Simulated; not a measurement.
Method: DFT PBEsol, scalar-relativistic, plane waves, PAW.

Cutoff 420 eV; k points 12×12×8 on the computed 3-atom cell (Γ-centred); Gaussian smearing, width 0.10 eV; no spin polarisation.

```xyz
3
Lattice="4.7201 0.0000 0.0000 -2.3601 4.0877 0.0000 0.0000 0.0000 4.7968" Properties=species:S:1:pos:R:3 pbc="T T T"
Ba    0.0000    0.0000    0.3424
In    0.0000    2.7252    2.3090
Ge    2.3601    1.3626    2.1454
```

Task: Is this geometry at equilibrium? Which atom feels the largest force?

Result: It isn't. Atom 1 (Ba) feels (0.00, 0.00, -1.39) eV/Å, 1.394 eV/Å in size.

Task: Give all forces and the stress.

Result:
```csv
atom,Fx,Fy,Fz
Ba1,0.000,0.000,-1.394
In2,0.000,0.000,0.923
Ge3,0.000,0.000,0.471
```
Stress (GPa, compression positive):
```
0.14 0.00 0.00
0.00 0.14 0.00
0.00 0.00 1.55
```

The PBEsol single point behind this (3 atoms in its input) took 43 s of wall time on one thread (processor not recorded). The program was a development build.
